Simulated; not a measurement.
# ReF7: Re-187 nuclear quadrupole resonance

Cell: a computed structure from the Materials Project (it need not be an observed phase), atoms as given.

Space group P-1 (No. 2); a = 5.0583, b = 5.0961, c = 9.1488 Å, α = 91.07°, β = 93.16°, γ = 114.33°.

| site | Wyckoff | site symmetry | x | y | z |
| --- | --- | --- | --- | --- | --- |
| Re | 2i | 1 | 0.1392 | 0.8696 | 0.7524 |
| F3 | 2i | 1 | 0.8256 | 0.5806 | 0.6531 |
| F5 | 2i | 1 | 0.4290 | 0.1595 | 0.8640 |
| F7 | 2i | 1 | 0.9437 | 0.7291 | 0.9218 |
| F9 | 2i | 1 | 0.2166 | 0.1505 | 0.6115 |
| F11 | 2i | 1 | 0.3030 | 0.6349 | 0.8381 |
| F13 | 2i | 1 | 0.3465 | 0.7830 | 0.6098 |
| F15 | 2i | 1 | 0.8869 | 0.0527 | 0.7771 |

One atom of each set is listed.

Computed with an electronic-structure code: DFT, PBE, plane waves and PAW, scalar-relativistic, 420 eV cutoff, Γ-centred 5×5×3 k-points, Fermi–Dirac smearing 0.02 eV.

Re-187: I = 5/2, Q = 2070 mb (year-2017 value). Static lattice, zero field.

Problem. At which frequencies do the Re-187 NQR lines lie?

Solution. For I = 5/2 and η = 0 the lines are 3|C_Q|/20 and twice that; η pulls their ratio below 2.

| site | atoms | V_zz (10²¹ V/m²) | C_Q (MHz) | η | line frequencies (MHz) |
| --- | --- | --- | --- | --- | --- |
| Re | 2 | 9.00 | 451 | 0.17 | 69.6, 134.5 |

Problem. And for ¹⁸⁵Re (I = 5/2, Q = 2180 mb) on Re?

Solution. C_Q scales with Q to 475 MHz, with lines at 73.3, 141.6 MHz.

Spin–orbit coupling is left out, which by the program's warning shifts gradients at and beside heavy atoms such as Re by some per cent, and by up to a factor of two.

Time and hardware: the run behind this (16 atoms in its input) took 42 s (wall time) on one thread of Arm Neoverse V2. Command: `dft run input.yaml --threads 1 --pin off --max-ram 2560MiB --backend cpu --events-out ev --progress --plain --runs-dir out`. The host was shared, and the program was a development build.
